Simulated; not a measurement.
# Ni (Im-3m): further runs

The runs below take Ni through single point, Wannier functions, with PBEsol+U, PBE+D4+U.

All numbers are computed with an electronic-structure code; they aren't measurements. Logs are shortened: lines on timing, memory, paths and dates and some standing lists are left out, and cuts for length are marked.

### 1 The crystal as given

Symmetry: Im-3m, No. 229, cubic system. The conventional cell has a = 2.767 Å, b = 2.767 Å, c = 2.767 Å, α = 90.00°, β = 90.00°, γ = 90.00°. Around Ni (site symmetry m-3m) lie 8 Ni at 2.40 Å.

This isn't the form of Ni at room conditions, which is fcc.

### 2 Single point, PBEsol+U, collinear spin, random start

input.yaml reads:

```yaml
crystal:
  lattice:
    - [-1.38371547, 1.38371547, 1.38371547]
    - [1.38371547, -1.38371547, 1.38371547]
    - [1.38371547, 1.38371547, -1.38371547]
  atoms:
    - { symbol: Ni, spin: -0.28, position_ang: [0.0, 0.0, 0.0] }
hamiltonian:
  xc: pbesol
  pseudopotentials: { kind: paw, source: dft }
  hubbard: { sites: [{ species: Ni, l: d, u_eff: 1.0 }], double_counting: amf }
magnetization:
  spin_polarized: true
kpoints:
  mp_grid: { grid: [13, 13, 13] }
scf:
  occupations: { method: cold, width: 0.01 }
output:
  forces: true
  stress: true
  eigenvalues: true
  write_density: true
  write_potential: true
  elf: true
  volumetric_format: npy
```

Potentials or basis: built-in PAW earlier set.

On the command line:

```sh
dft run input.yaml --threads 1 --pin off --max-ram 2560MiB --backend cpu --events-out ev --progress --plain --runs-dir out
```

Standard output:

```text
Warning: RAYON_NUM_THREADS=1 ignored (pool sized by the plan → 1); use --threads N
Ni: projections on atomic orbitals take those of the free atom [Ne] 3s2 3p6 3d8 4s2, of charge +0.00 (hamiltonian.pseudopotentials.projection_atoms); the dataset's partial waves leave at most 5.4e-8 of an orbital's norm unspanned inside its sphere
Engine: dft, aarch64-unknown-linux-gnu
Pseudopotentials: kind: paw
Pseudopotential: Ni, paw, valence charge 18, recommended cutoff 920 eV (normal), Ni.paw
Functional definition: PBEsol
  exchange = pbesol_x
  correlation = pbesol_c
Crystal: 1 atoms, lattice volume = 10.597 Å³
Basis set: ecut = 920 eV, 675 PW (Γ), exchange–correlation on 48×48×48 points (8 copies of the dense FFT grid, shifted against one another)
Bands: 14, of which v1, the nominal top of the filled ones, is band 9 counted from 1 (8 counted from 0)
Symmetry: 48 space group operations
Space group: Im-3m (ITA 229), of the structure as read, at distance tolerance 2.2e-5 Å
Magnetic group: BNS 229.140 (UNI 1642), of the structure as read, at distance tolerance 2.2e-5 Å
k-points: 84 of 2197
Non-local potential: Ni, projectors of the file, l = 0: 3, l = 1: 3, l = 2: 3, l = 3: 2, l = 4: 1
PAW form: soft (Blöchl's): semilocal exchange-correlation on the pseudo side does not see the compensation charge
PAW frozen core: Ni, regenerated for the run's functional, and the local potential with it (the file was generated under x = pbe(κ = 0.804, μ = 0.2195149727645171), c = pbe(β = 0.06672455060314922))
PAW one-centre angular grid: Ni, 590 points (default); XC on 64 Gauss nodes
Initial density: superposition of atomic densities (chi_scale 0.1, normalization cell)
Starting moments: Σ|m| = 0.28 μB on 1 of 1 site
Initial wavefunctions: pseudopotential atomic-orbital guess
Functional: x = pbesol(κ = 0.804, μ = 0.12345679012345678), c = pbesol(β = 0.046)
iter 1 solved again at ethr=5.87e-5 eV; its pass at ethr=3.10e-3 eV (dr2=1.06e-2 eV) is discarded
SCF iter   1: F=—  HF=-5804.827086 eV  |F-HF|=—  |Δ(HF+E_count)|=         —  Δρ=1.87e-2 (↑1.87e-2 ↓1.22e-2)  dr2=1.06e-2  dr2_m=2.46e-3  M=-0.248 μB ∫|m|=0.252 μB  β_m=0.30  ethr=5.87e-5  ⟨swp⟩=1.0  Hψ=13858  notcnv=0
preconditioner: auto → none  [insulator: Δε(μ)=0.009 eV  Ē_g=17.135 eV  σ=0.010 eV  W_gap=0.58  n_scr=0 (ndim 8)  ℏωp=36.1 eV  f_vac=0.000  D(μ)=2.15/eV (n_scr^D=42)  ε∞_Penn≈5.4]
SCF iter   2: F=—  HF=-5804.831663 eV  |F-HF|=—  |Δ(HF+E_count)|=   4.58e-3  S|Δr|=    0.00e0  Δρ=1.35e-2 (↑1.35e-2 ↓8.03e-3)  dr2=4.54e-3  dr2_m=1.61e-3  M=-0.245 μB ∫|m|=0.257 μB  β_m=0.30  ethr=5.87e-5  ⟨swp⟩=1.8  Hψ=2778  notcnv=0
SCF iter   3: F=—  HF=-5804.834199 eV  |F-HF|=—  |Δ(HF+E_count)|=   2.54e-3  S|Δr|=    0.00e0  Δρ=4.78e-3 (↑4.78e-3 ↓4.50e-3)  dr2=1.23e-3  dr2_m=1.53e-3  M=-0.250 μB ∫|m|=0.267 μB  β_m=1.00  ethr=2.52e-5  ⟨swp⟩=3.0  Hψ=4648  notcnv=0
SCF iter   4: F=—  HF=-5804.836362 eV  |F-HF|=—  |Δ(HF+E_count)|=   2.16e-3  S|Δr|=    0.00e0  Δρ=2.57e-3 (↑1.45e-3 ↓2.57e-3)  dr2=7.85e-5  dr2_m=3.85e-4  M=-0.257 μB ∫|m|=0.283 μB  β_m=1.00  ethr=6.81e-6  ⟨swp⟩=2.6  Hψ=4339  notcnv=0
SCF iter   5: F=—  HF=-5804.837199 eV  |F-HF|=—  |Δ(HF+E_count)|=   8.37e-4  S|Δr|=    0.00e0  Δρ=6.05e-4 (↑6.05e-4 ↓5.04e-4)  dr2=1.90e-6  dr2_m=2.84e-5  M=-0.258 μB ∫|m|=0.287 μB  β_m=1.00  ethr=4.36e-7  ⟨swp⟩=2.2  Hψ=4021  notcnv=0
SCF iter   6: F=—  HF=-5804.837763 eV  |F-HF|=—  |Δ(HF+E_count)|=   5.64e-4  S|Δr|=    0.00e0  Δρ=2.85e-4 (↑2.85e-4 ↓1.89e-4)  dr2=4.74e-7  dr2_m=5.43e-6  M=-0.258 μB ∫|m|=0.288 μB  β_m=0.30  ethr=1.06e-8  ⟨swp⟩=2.0  Hψ=3902  notcnv=0
Mixer restart at iter 6: flushing history
spin-set hold released at iteration 6 (site moments contracting): the magnetisation degrees of freedom join the quasi-Newton model from the next iteration; the mixer history was flushed
SCF iter   7: F=—  HF=-5804.838099 eV  |F-HF|=—  |Δ(HF+E_count)|=   3.37e-4  S|Δr|=    0.00e0  Δρ=3.04e-4 (↑3.04e-4 ↓2.86e-4)  dr2=2.67e-7  dr2_m=8.09e-6  M=-0.258 μB ∫|m|=0.289 μB  β_m=0.65  ethr=2.63e-9  ⟨swp⟩=2.0  Hψ=3855  notcnv=0
SCF iter   8: F=—  HF=-5804.838491 eV  |F-HF|=—  |Δ(HF+E_count)|=   3.92e-4  S|Δr|=    0.00e0  Δρ=4.16e-4 (↑4.16e-4 ↓4.09e-4)  dr2=3.94e-5  dr2_m=1.20e-6  M=-0.256 μB ∫|m|=0.290 μB  β_m=0.55  ethr=1.49e-9  ⟨swp⟩=2.6  Hψ=4608  notcnv=0
SCF iter   9: F=—  HF=-5804.838484 eV  |F-HF|=—  |Δ(HF+E_count)|=   7.19e-6  S|Δr|=    0.00e0  Δρ=2.19e-4 (↑2.00e-4 ↓2.19e-4)  dr2=8.64e-6  dr2_m=8.98e-7  M=-0.256 μB ∫|m|=0.290 μB  β_m=0.49  ethr=1.49e-9  ⟨swp⟩=2.2  Hψ=4152  notcnv=0
SCF iter  10: F=—  HF=-5804.838483 eV  |F-HF|=—  |Δ(HF+E_count)|=   1.32e-6  S|Δr|=    0.00e0  Δρ=8.36e-5 (↑6.43e-5 ↓8.36e-5)  dr2=6.16e-7  dr2_m=2.91e-7  M=-0.256 μB ∫|m|=0.290 μB  β_m=0.69  ethr=1.49e-9  ⟨swp⟩=2.0  Hψ=3870  notcnv=0
SCF iter  11: F=—  HF=-5804.838483 eV  |F-HF|=—  |Δ(HF+E_count)|=   1.54e-7  S|Δr|=    0.00e0  Δρ=1.93e-5 (↑9.08e-6 ↓1.93e-5)  dr2=1.69e-8  dr2_m=1.55e-8  M=-0.256 μB ∫|m|=0.290 μB  β_m=0.84  ethr=5.56e-10  ⟨swp⟩=4.4  Hψ=11273  notcnv=0
SCF iter  12: F=—  HF=-5804.838483 eV  |F-HF|=—  |Δ(HF+E_count)|=   7.48e-9  S|Δr|=    0.00e0  Δρ=3.57e-6 (↑2.33e-6 ↓3.57e-6)  dr2=1.12e-10  dr2_m=8.41e-10  M=-0.256 μB ∫|m|=0.290 μB  β_m=0.92  ethr=9.38e-11  ⟨swp⟩=5.9  Hψ=9574  notcnv=0
SCF iter  13: F=-5804.838483 eV  HF=-5804.838483 eV  |F-HF|=0.00e0  |Δ(HF+E_count)|=  2.47e-10  S|Δr|=    0.00e0  Δρ=3.32e-7 (↑2.49e-7 ↓3.32e-7)  dr2=4.33e-13  dr2_m=8.18e-12  M=-0.256 μB ∫|m|=0.290 μB  ethr=1.00e-12  ⟨swp⟩=5.0  Hψ=8388  notcnv=0
SCF 1 converged in 13 iterations: F = -5804.838483 eV  dr2 = 4.33e-13
Initial density: read from a saved state, or passed on in memory by an earlier SCF of this step, an earlier step, the calling program or the single point that the run made first
Starting moments: Σ|m| = 0.28 μB on 1 of 1 site; this step starts from the density that it was given
Initial wavefunctions: those read from a saved state, or passed on in memory by an earlier step or the calling program
iter 1 solved again at ethr=1.39e-7 eV; its pass at ethr=3.10e-3 eV (dr2=2.49e-5 eV) is discarded
SCF iter   1: F=—  HF=-5804.867445 eV  |F-HF|=—  |Δ(HF+E_count)|=         —  Δρ=5.75e-3 (↑5.75e-3 ↓5.42e-3)  dr2=2.49e-5  dr2_m=2.98e-3  M=-0.301 μB ∫|m|=0.327 μB  β_m=0.30  ethr=1.39e-7  ⟨swp⟩=1.0  Hψ=12342  notcnv=0
preconditioner: auto → none  [metal: Δε(μ)=0.015 eV  Ē_g=17.175 eV  σ=0.100 eV  W_gap=0.04  n_scr=0 (ndim 8)  ℏωp=36.1 eV  f_vac=0.000  D(μ)=1.77/eV (n_scr^D=18)]
SCF iter   2: F=—  HF=-5804.867760 eV  |F-HF|=—  |Δ(HF+E_count)|=   3.15e-4  Δρ=5.42e-3 (↑5.42e-3 ↓5.36e-3)  dr2=1.47e-5  dr2_m=2.79e-3  M=-0.312 μB ∫|m|=0.338 μB  β_m=0.13  ethr=1.39e-7  ⟨swp⟩=1.0  Hψ=5777  notcnv=0
SCF iter   3: F=—  HF=-5804.868664 eV  |F-HF|=—  |Δ(HF+E_count)|=   9.04e-4  Δρ=5.61e-3 (↑5.61e-3 ↓4.30e-3)  dr2=1.33e-4  dr2_m=2.37e-3  M=-0.347 μB ∫|m|=0.375 μB  β_m=0.22  ethr=8.19e-8  ⟨swp⟩=2.5  Hψ=4983  notcnv=0
SCF iter   4: F=—  HF=-5804.869914 eV  |F-HF|=—  |Δ(HF+E_count)|=   1.25e-3  Δρ=4.56e-3 (↑3.68e-3 ↓4.56e-3)  dr2=5.54e-5  dr2_m=1.65e-3  M=-0.410 μB ∫|m|=0.442 μB  β_m=0.14  ethr=8.19e-8  ⟨swp⟩=2.1  Hψ=3654  notcnv=0
SCF iter   5: F=—  HF=-5804.869540 eV  |F-HF|=—  |Δ(HF+E_count)|=   3.74e-4  Δρ=4.24e-3 (↑4.24e-3 ↓3.03e-3)  dr2=5.41e-5  dr2_m=1.21e-3  M=-0.458 μB ∫|m|=0.489 μB  β_m=0.68  ethr=8.19e-8  ⟨swp⟩=3.0  Hψ=6082  notcnv=0
SCF iter   6: F=—  HF=-5804.871616 eV  |F-HF|=—  |Δ(HF+E_count)|=   2.08e-3  Δρ=1.49e-3 (↑1.49e-3 ↓8.05e-4)  dr2=7.35e-5  dr2_m=1.06e-4  M=-0.528 μB ∫|m|=0.573 μB  β_m=0.78  ethr=8.19e-8  ⟨swp⟩=3.0  Hψ=6120  notcnv=0
SCF iter   7: F=—  HF=-5804.871830 eV  |F-HF|=—  |Δ(HF+E_count)|=   2.14e-4  Δρ=2.83e-4 (↑2.83e-4 ↓2.02e-4)  dr2=2.44e-7  dr2_m=5.51e-6  M=-0.534 μB ∫|m|=0.584 μB  β_m=0.84  ethr=8.19e-8  ⟨swp⟩=2.6  Hψ=5335  notcnv=0
iter 8 did not close the SCF: its close was put off for a magnetic moment that had not settled (scf_convergence_deferred on its scf_iter line)
SCF iter   8: F=-5804.871836 eV  HF=-5804.871835 eV  |F-HF|=1.22e-6  |Δ(HF+E_count)|=   5.59e-6  Δρ=2.63e-4 (↑2.62e-4 ↓2.63e-4)  dr2=2.64e-9  dr2_m=6.68e-6  M=-0.529 μB ∫|m|=0.579 μB  β_m=0.84  ethr=1.36e-9  ⟨swp⟩=1.0  Hψ=6979  notcnv=0
iter 9 did not close the SCF: its close was put off for a magnetic moment that had not settled (scf_convergence_deferred on its scf_iter line)
SCF iter   9: F=-5804.871838 eV  HF=-5804.871838 eV  |F-HF|=4.63e-7  |Δ(HF+E_count)|=   2.38e-6  Δρ=1.80e-4 (↑1.64e-4 ↓1.80e-4)  dr2=2.51e-8  dr2_m=2.86e-6  M=-0.535 μB ∫|m|=0.586 μB  β_m=0.61  ethr=1.47e-11  ⟨swp⟩=1.0  Hψ=8625  notcnv=0
SCF iter  10: F=-5804.871839 eV  HF=-5804.871839 eV  |F-HF|=4.74e-8  |Δ(HF+E_count)|=   1.29e-6  Δρ=5.59e-5 (↑5.17e-5 ↓5.59e-5)  dr2=1.59e-9  dr2_m=2.80e-7  M=-0.533 μB ∫|m|=0.584 μB  ethr=1.47e-11  ⟨swp⟩=1.3  Hψ=7577  notcnv=0
SCF 2 converged in 10 iterations: F = -5804.871839 eV  dr2 = 1.59e-9
this state was not tested for a lower state beside it, because cold or Methfessel-Paxton smearing, or corrected tetrahedra, fill the levels in a way that the test cannot read (fill_not_monotonic; see scf.lower_state_search)
SCF converged after 13 iterations
Magnetization: -0.2561 μB (8.8720 up, 9.1280 down)
Absolute magnetization: 0.2900 μB (∫|ρ↑−ρ↓|, with the PAW one-centre terms)
Spin contamination: 0.0028 ħ² per cell (⟨S²⟩ above its minimum at these occupations)
Per-site moments (μB) at R_I (Å): [(-0.27116853395963103, 0.9886245176193575)]
Free energy (F): -5804.838483 eV
Harris-Foulkes:  -5804.838483 eV  (|F-HF|=0.00e0)
Internal energy: -5804.838494 eV  (E = F + TS)
E sigma→0 (E₀):  -5804.838487 eV
Entropy (-TS):   0.000011 eV (0.011 meV/atom)
Fermi energy:    18.874276 eV
--- Per-component energies (eV) ---
  E_band       = -266.118194
  E_kinetic    = 697.700477
  E_local      = -3728.077598  (includes V_loc(G=0)·N_el)
  E_nonlocal   = 547.713070
  E_hartree    = 1254.230352
  E_xc         = -161.427818
  E_vxc        = -211.227667  (∫ρ·V_xc dr)
  E_hubbard    = -0.009082  (on-site DFT+U / exact-exchange correction)
  E_vhub       = -0.018165  (the Hubbard potential's part of the band-sum identity)
  E_paw        = -1347.556539  (= ΣΔE_a)
  E_vpaw       = -80.669049  (= ΣTr[D̂ρ^β])
  E_aug_tail   = 0.000082  (compensation charges beyond the density's cutoff)
  E_ewald      = -3067.608538
  E_core_change = 0.197102  (= ΣΔE_core)
  E_smearing   = 0.000011  (= −TS)
  E_closure    = 0.000000  (closes the sum)
  Σ components = -5804.838483   (vs F -5804.838483, Δ=0.00e0)
DFT+U double counting: amf (around mean field; hamiltonian.hubbard.double_counting)
--- Forces (eV/Å), atoms counted from 1 ---
  atom   1  Ni     0.00000000     0.00000000     0.00000000
  max |Σ_I F_I| component: 1.36e-31 eV/Å
--- Stress (GPa, compression-positive) ---
       -4.223332      -0.000000      -0.000000
        0.000000      -4.223332      -0.000000
        0.000000       0.000000      -4.223332
  P = ⅓ Tr σ = -4.2233 GPa (-42.233 kbar)
--- Band table (eV; the first three rows and the last of 168) ---
  k-point 0 ↑: bands = ["-83.6565", "-44.0530", "-44.0530", "-44.0530", "9.7475", "17.1162", "17.1162", "17.1162", "18.3502", "18.3502", "45.3479", "45.3479", "45.3479", "50.3695"]
  k-point 1 ↑: bands = ["-83.6540", "-44.0678", "-44.0581", "-44.0529", "9.9973", "17.0547", "17.1081", "17.2351", "18.2904", "18.3550", "43.5063", "44.8826", "45.0493", "49.0321"]
  k-point 2 ↑: bands = ["-83.6472", "-44.1088", "-44.0722", "-44.0527", "10.7249", "16.8866", "17.0512", "17.5749", "18.1815", "18.3715", "39.8490", "43.3655", "44.4350", "46.2723"]
  k-point 83 ↓: bands = ["-83.9203", "-44.5687", "-44.5665", "-44.5665", "14.7112", "14.7207", "18.8059", "18.8059", "18.8664", "27.8300", "28.9820", "28.9820", "34.8516", "35.4850"]
Occupation matrices written to <dir>
```

Run time: 16 s. Hardware: 1 thread of Arm Neoverse V1, shared host; peak memory 0.39 GiB.

What came out:

| Property | Result |
| --- | --- |
| Free energy | -5804.8385 eV |
| Pressure | -4.2 GPa |
| Band gap on the k mesh | none (metal or under the smearing width) |
| Net moment | -0.26 μB per cell |
| Absolute moment | 0.29 μB per cell |
| Site moments | Ni -0.27 μB |

Levels at points of the mesh, in eV from the Fermi level:
Spin up:
| k point | band 6 | band 7 | band 8 | band 9 | band 10 | band 11 | band 12 | band 13 |
| --- | --- | --- | --- | --- | --- | --- | --- | --- |
| (0.00, 0.00, 0.00) | -1.76 | -1.76 | -1.76 | -0.52 | -0.52 | 26.47 | 26.47 | 26.47 |
Spin down:
| k point | band 6 | band 7 | band 8 | band 9 | band 10 | band 11 | band 12 | band 13 |
| --- | --- | --- | --- | --- | --- | --- | --- | --- |
| (0.00, 0.00, 0.00) | -2.12 | -2.12 | -2.12 | -0.67 | -0.67 | 26.51 | 26.51 | 26.51 |

Eigenvalues of the final occupation matrices:
| site | spin | trace | eigenvalues |
| --- | --- | --- | --- |
| site 1 | 1 | 4.28 | 0.81 0.81 0.81 0.93 0.93 |
| site 1 | 2 | 4.55 | 0.90 0.90 0.90 0.93 0.93 |

Caveat: the magnetic or orbital state may not be the lowest; the PAW data sets come from PBE, with cores solved anew for the run's functional, which leaves a small shift of forces and pressure; the U is typed as a test and isn't derived for this compound. The state reached can hang on the start; a lower one may exist.

### 3 Single point, PBE+D4+U, collinear spin, ferromagnetic start, 10.60 Å³/atom

input.yaml reads:

```yaml
crystal:
  lattice:
    - [-1.38371547, 1.38371547, 1.38371547]
    - [1.38371547, -1.38371547, 1.38371547]
    - [1.38371547, 1.38371547, -1.38371547]
  atoms:
    - { symbol: Ni, position: [0.0, 0.0, 0.0], spin: 1.0 }
hamiltonian:
  xc: pbe
  pseudopotentials: { kind: paw, level: accurate }
  dispersion: d4
  hubbard: { sites: [{ species: Ni, l: d, u_eff: 1.0 }], double_counting: fll }
magnetization:
  spin_polarized: true
kpoints:
  mp_grid: { grid: [13, 13, 13] }
scf:
  occupations: { method: tetrahedron }
output:
  forces: true
  stress: true
  write_density: true
  write_potential: true
  elf: true
  volumetric_format: npy
```

Potentials or basis: built-in PAW earlier set.

On the command line:

```sh
dft run input.yaml --threads 1 --pin off --max-ram 2560MiB --backend cpu --events-out ev --progress --plain --runs-dir out
```

Wall time 14 s (1 thread of Arm Neoverse V1, shared host); peak memory 0.38 GiB.

It converged, with:

* Free energy: -5839.5682 eV
* Pressure: 0.9 GPa
* Band gap on the k mesh: none (metal or under the smearing width)
* Net moment: 0.54 μB per cell
* Absolute moment: 0.62 μB per cell
* Site moments: Ni +0.57 μB

Caveat: the magnetic or orbital state may not be the lowest; pairwise dispersion overbinds metals, which lowers pressure and volume; the U is typed as a test and isn't derived for this compound; with tetrahedron occupations forces and stress needn't match the slope of the energy.

(Part 1 of 2 ends here.)
